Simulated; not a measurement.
## A failed SCF run of Fe2O3

System: Fe2O3, an experimental structure (space group R-3c); the cell holds 10 atoms. Sizeable forces remain on the atoms, so the positions aren't those of the computed minimum. Source: COD entry 1532119; it may be a high-temperature, high-pressure or metastable form.

Computed with DFT, PBEsol+U, PAW, plane waves, scalar-relativistic.

```yaml
crystal:
  lattice:
    - [2.49325094, 1.4394791, 4.50053]
    - [-2.49325094, 1.4394791, 4.50053]
    - [0.0, -2.8789582, 4.50053]
  atoms:
    - { symbol: Fe, position: [0.8511, 0.8511, 0.8511], spin: 4.0 }
    - { symbol: Fe, position: [0.6489, 0.6489, 0.6489], spin: -4.0 }
    - { symbol: Fe, position: [0.1489, 0.1489, 0.1489], spin: -4.0 }
    - { symbol: Fe, position: [0.3511, 0.3511, 0.3511], spin: 4.0 }
    - { symbol: O, position: [0.75, 0.0725, 0.4275] }
    - { symbol: O, position: [0.4275, 0.75, 0.0725] }
    - { symbol: O, position: [0.0725, 0.4275, 0.75] }
    - { symbol: O, position: [0.25, 0.9275, 0.5725] }
    - { symbol: O, position: [0.5725, 0.25, 0.9275] }
    - { symbol: O, position: [0.9275, 0.5725, 0.25] }
magnetization:
  spin_polarized: true
hamiltonian:
  xc: pbesol
  pseudopotentials: { kind: paw }
  hubbard: { sites: [{ species: Fe, l: d, u_eff: 2.8 }] }
basis:
  ecutwfc: 420
kpoints:
  mp_grid: { grid: [4, 4, 4] }
scf:
  occupations: { method: fermi_dirac, width: 0.05 }
  lower_state_search: "off"
  algorithm: density_mixing
  max_iter: 50
  mixing: { algorithm: anderson, ndim: 1, beta: 1.0, preconditioner: kerker }
output:
  forces: true
  stress: true
```

The starting density is a sum of atomic densities.

A static U favours moments and orbital order; the result depends on U and need not be the measured state. Only one magnetic start was run, with no search, so the state need not be the lowest.

Launched as:
```sh
dft run input.yaml --threads 2 --pin off --max-ram 5120MiB --backend cpu --events-out ev --progress --plain --runs-dir out
```

Wall time and machine: 2.7 min on 2 threads of Arm Neoverse V2 (shared host), peak memory 0.44 GiB.

```json
{"iteration": "1", "Harris–Foulkes energy + 21154 (eV)": "0.4004", "largest residual (eV)": "2.39e+01", "M (μB)": "0.00", "absolute moment (μB)": "13.45"}
{"iteration": "2", "Harris–Foulkes energy + 21154 (eV)": "-15.0818", "largest residual (eV)": "6.88e+01", "M (μB)": "0.00", "absolute moment (μB)": "18.00"}
{"iteration": "3", "Harris–Foulkes energy + 21154 (eV)": "-65.4949", "largest residual (eV)": "7.02e+02", "M (μB)": "0.00", "absolute moment (μB)": "3.00"}
{"iteration": "4", "Harris–Foulkes energy + 21154 (eV)": "-598.0997", "largest residual (eV)": "2.05e+03", "M (μB)": "0.00", "absolute moment (μB)": "2.50"}
{"iteration": "5", "Harris–Foulkes energy + 21154 (eV)": "-1055.1785", "largest residual (eV)": "2.95e+03", "M (μB)": "0.00", "absolute moment (μB)": "1.03"}
{"iteration": "6", "Harris–Foulkes energy + 21154 (eV)": "-1943.1469", "largest residual (eV)": "3.83e+03", "M (μB)": "0.00", "absolute moment (μB)": "1.39"}
{"iteration": "10", "Harris–Foulkes energy + 21154 (eV)": "-2360.0155", "largest residual (eV)": "4.36e+03", "M (μB)": "0.00", "absolute moment (μB)": "1.97"}
{"iteration": "14", "Harris–Foulkes energy + 21154 (eV)": "-2344.0907", "largest residual (eV)": "4.30e+03", "M (μB)": "0.00", "absolute moment (μB)": "2.10"}
{"iteration": "19", "Harris–Foulkes energy + 21154 (eV)": "-1374.6799", "largest residual (eV)": "3.99e+03", "M (μB)": "0.00", "absolute moment (μB)": "3.17"}
{"iteration": "23", "Harris–Foulkes energy + 21154 (eV)": "-1414.7215", "largest residual (eV)": "3.98e+03", "M (μB)": "0.00", "absolute moment (μB)": "3.25"}
{"iteration": "28", "Harris–Foulkes energy + 21154 (eV)": "-2201.7071", "largest residual (eV)": "4.08e+03", "M (μB)": "0.01", "absolute moment (μB)": "1.74"}
{"iteration": "32", "Harris–Foulkes energy + 21154 (eV)": "-2407.3290", "largest residual (eV)": "4.31e+03", "M (μB)": "0.00", "absolute moment (μB)": "0.05"}
{"iteration": "37", "Harris–Foulkes energy + 21154 (eV)": "-1985.6968", "largest residual (eV)": "4.33e+03", "M (μB)": "0.00", "absolute moment (μB)": "0.00"}
{"iteration": "41", "Harris–Foulkes energy + 21154 (eV)": "-1986.5750", "largest residual (eV)": "4.33e+03", "M (μB)": "0.00", "absolute moment (μB)": "0.00"}
{"iteration": "46", "Harris–Foulkes energy + 21154 (eV)": "-2412.4830", "largest residual (eV)": "4.33e+03", "M (μB)": "0.00", "absolute moment (μB)": "0.00"}
{"iteration": "47", "Harris–Foulkes energy + 21154 (eV)": "-1986.6533", "largest residual (eV)": "4.33e+03", "M (μB)": "0.00", "absolute moment (μB)": "0.00"}
{"iteration": "48", "Harris–Foulkes energy + 21154 (eV)": "-2412.4252", "largest residual (eV)": "4.33e+03", "M (μB)": "0.00", "absolute moment (μB)": "0.00"}
{"iteration": "49", "Harris–Foulkes energy + 21154 (eV)": "-1986.7064", "largest residual (eV)": "4.33e+03", "M (μB)": "0.00", "absolute moment (μB)": "0.00"}
{"iteration": "50", "Harris–Foulkes energy + 21154 (eV)": "-2413.1095", "largest residual (eV)": "4.33e+03", "M (μB)": "0.00", "absolute moment (μB)": "0.00"}
```

The run ends with: did not converge after 50 iterations: dr2 = 4.33e3 (threshold 1.00e-7), under the density mixer `anderson`; [...]

Problem. Diagnose the failure and say what to change.

Solution. The run falls into a cycle of 2 steps and the residual stays around 4e+03 eV: the energy estimate swings by 430 eV, as each step overshoots and the next one undoes it. The setting at fault is “linear mixing, β 1.0, Kerker”: with the default settings (MSR1 mixing, preconditioner Resta) the same cell converges in 12 iterations, antiferromagnetic, site moments Fe1 3.67, Fe2 -3.67, Fe3 -3.67, Fe4 3.67 μB, total 0.00 μB per cell, a gap of 1.08 eV on the k-mesh. Simple mixing is stable only while β stays under 2 divided by the largest eigenvalue of the (preconditioned) dielectric matrix; here it overshoots. Changes that cure it: mixing history raised to 8 (15 iterations). Makes the iteration stable but too slow for the limit: β lowered to 0.25 (not converged after 50 iterations). No help: preconditioner removed (diverges, last residual 6e+04 eV).
